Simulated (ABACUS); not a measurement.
Wanted: the native input for an ABACUS 3.10.1 run.

| Item | Value |
| --- | --- |
| Task | single point |
| Functional | PBEsol |
| Potentials or basis | PseudoDojo NC SR 0.4.1 PBEsol standard |
| Cutoff | 1143 eV |
| Density cutoff | 4572 eV |
| Basis | plane waves |
| k mesh | 5 × 5 × 9 |
| Occupations | fermi-dirac, width 0.05 eV |
| Spin | no spin polarisation |
| Radial cutoff of the potentials (pseudo_rcut) | 7 bohr |
| SCF threshold on the density | 1e-08 |
| Max SCF steps | 100 |
| Eigensolver | dav |
| Mixing | broyden |
| Mixing share | 0.7 |
| Symmetry key | 1 |

P2Ru:

```xyz
6
Lattice="5.1169 0.0000 0.0000 0.0000 5.8915 0.0000 0.0000 0.0000 2.8709" Properties=species:S:1:pos:R:3 pbc="T T T"
Ru    2.5585    2.9457    1.4354
Ru    0.0000    0.0000    0.0000
P     1.7310    5.1415    1.4354
P     3.3859    0.7500    1.4354
P     4.2895    3.6957    0.0000
P     0.8274    2.1958    0.0000
```

One way to write it, as run:

INPUT

```
INPUT_PARAMETERS
suffix              P2Ru
calculation         scf
basis_type          pw
pseudo_dir          ./
symmetry            1
dft_functional      pbesol
ecutwfc             84
pseudo_rcut         7
nspin               1
nbands              32
ks_solver           dav
smearing_method     fd
smearing_sigma      0.00367493
scf_thr             1e-08
scf_nmax            100
mixing_type         broyden
mixing_beta         0.7
cal_force           1
cal_stress          1
kpar                4
```

STRU

```
ATOMIC_SPECIES
Ru 101.0700 Ru.upf
P 30.9738 P.upf

LATTICE_CONSTANT
1.8897261246

LATTICE_VECTORS
5.1169000000 0.0000000000 0.0000000000
0.0000000000 5.8915000000 0.0000000000
0.0000000000 0.0000000000 2.8709000000

ATOMIC_POSITIONS
Direct

Ru
0.0
2
0.5000000000 0.5000000000 0.5000000000 1 1 1
0.0000000000 0.0000000000 0.0000000000 1 1 1

P
0.0
4
0.3383000000 0.8727000000 0.5000000000 1 1 1
0.6617000000 0.1273000000 0.5000000000 1 1 1
0.8383000000 0.6273000000 0.0000000000 1 1 1
0.1617000000 0.3727000000 0.0000000000 1 1 1
```

KPT

```
K_POINTS
0
Gamma
5 5 9 0 0 0
```

Potentials or basis: PseudoDojo NC SR 0.4.1 PBEsol standard, plane waves.

Command:

```bash
$ OMP_NUM_THREADS=1 mpirun -np 4 abacus > log
```

It gave:

* Pressure: -2.0 GPa
* Largest force: 0.155 eV/Å
* Band gap on the k mesh: 0.64 eV, indirect (least direct gap 0.99 eV)

Caveat: there are fewer bands than atomic start orbitals, so a level may be missed at k points of high symmetry; an odd mesh through Γ misses points on the zone boundary, where band edges often lie.

Run time: 84 s on 4 MPI ranks on Intel(R) Xeon(R) Platinum 8259CL CPU @ 2.50GHz (Skylake/Cascade Lake) (shared host), peak memory 0.84 GiB a rank.
